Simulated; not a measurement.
CrN, 4 atoms in the cell. The structure is tetragonal, space group P4/nmm (No. 129). The conventional cell has a = 2.932 Å, b = 2.932 Å, c = 4.135 Å, α = 90.00°, β = 90.00°, γ = 90.00°. Cr (site symmetry 4mm) has 6 N at 2.05 to 2.09 Å as nearest neighbours. N (site symmetry 4mm) has 6 Cr at 2.05 to 2.09 Å as nearest neighbours. The cell is a database's computed one.

```yaml
Program: an electronic-structure code
Task: single point
Functional: PBEsol
Potentials_or_basis: built-in PAW
Cutoff: "420 eV (not typed: the program's choice for these potentials)"
k_mesh: 9 × 9 × 7
Occupations: fermi-dirac, width 0.05 eV
Spin: collinear spin, ferromagnetic start
Starting_moments: "[3.0, 3.0, 0.0, 0.0] μB"
```

Potentials or basis: built-in PAW.

Run with:

```sh
$ dft run input.yaml --threads 2 --pin off --max-ram 5632MiB --backend cpu --events-out ev --progress --plain --runs-dir out
```

Hardware: 2 threads of Arm Neoverse V1 (shared host).

Q: Estimate the wall time of this run.

A: It took 5.3 s on 2 threads of Arm Neoverse V1 (shared host), peak memory 0.39 GiB. Counts: scf iterations 10, plane waves 673, k points 60, bands 27.
